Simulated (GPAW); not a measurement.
# AlFe3C in GPAW: convergence with plane-wave cutoff (eV)

AlFe3C:

```xyz
5
Lattice="3.7898 0.0000 0.0000 0.0000 3.7898 0.0000 0.0000 0.0000 3.7898" Properties=species:S:1:pos:R:3 pbc="T T T"
Fe    1.8949    0.0000    1.8949
Fe    1.8949    1.8949    0.0000
Fe    0.0000    1.8949    1.8949
Al    0.0000    0.0000    0.0000
C     1.8949    1.8949    1.8949
```

The cell comes from a database or a generator and needn't be the stable form of this composition.

* Program: GPAW 26.7.0
* Task: convergence study
* Functional: PBE
* Potentials or basis: GPAW PAW data sets (gpaw-data 1.2.1)
* Cutoff: 300 eV
* Basis: pw
* k mesh: 5 × 5 × 5
* Occupations: fermi-dirac, width 0.05 eV
* Spin: collinear spin, ferromagnetic start
* Starting moments: [3.0, 3.0, 3.0, 0.0, 0.0] μB

These are the settings of the first run; the series varies plane-wave cutoff (eV), with any setting tied to it.

Hardware: 1 thread of Intel(R) Xeon(R) 6975P-C (Granite Rapids), on a shared host.

Q: The values tried are 300, 350, 400, 500, 600, 700, 800, 1000, 1200, loosest first. From which on does the pressure stay within 0.1 GPa of the tightest run that finished?

A: From 1000 on.

| plane-wave cutoff (eV) | energy less the tightest run, at zero smearing (meV/atom) | pressure (GPa) | largest site moment (μB) | SCF cycles | CPU time (s) | peak memory (GiB) |
| --- | --- | --- | --- | --- | --- | --- |
| 300 | 289.42 | -10.39 | 1.14 | 15 | 9.6 | 0.14 |
| 350 | 188.32 | -9.82 | 1.15 | 15 | 14 | 0.15 |
| 400 | 107.43 | -9.11 | 1.15 | 15 | 15 | 0.16 |
| 500 | 30.89 | -4.72 | 1.15 | 15 | 14 | 0.17 |
| 600 | 23.42 | -3.72 | 1.15 | 15 | 23 | 0.19 |
| 700 | 16.53 | -4.21 | 1.15 | 15 | 25 | 0.19 |
| 800 | 7.77 | -4.09 | 1.15 | 15 | 26 | 0.21 |
| 1000 | 0.84 | -3.62 | 1.15 | 15 | 37 | 0.25 |
| 1200 | 0.00 | -3.55 | 1.15 | 15 | 44 | 0.3 |

Against the tightest run, the energy stays within 1 meV/atom from 1000 on; the largest site moment stays within 0.02 μB from 300 on. The tightest run that finished is the yardstick and may itself not be fully converged.
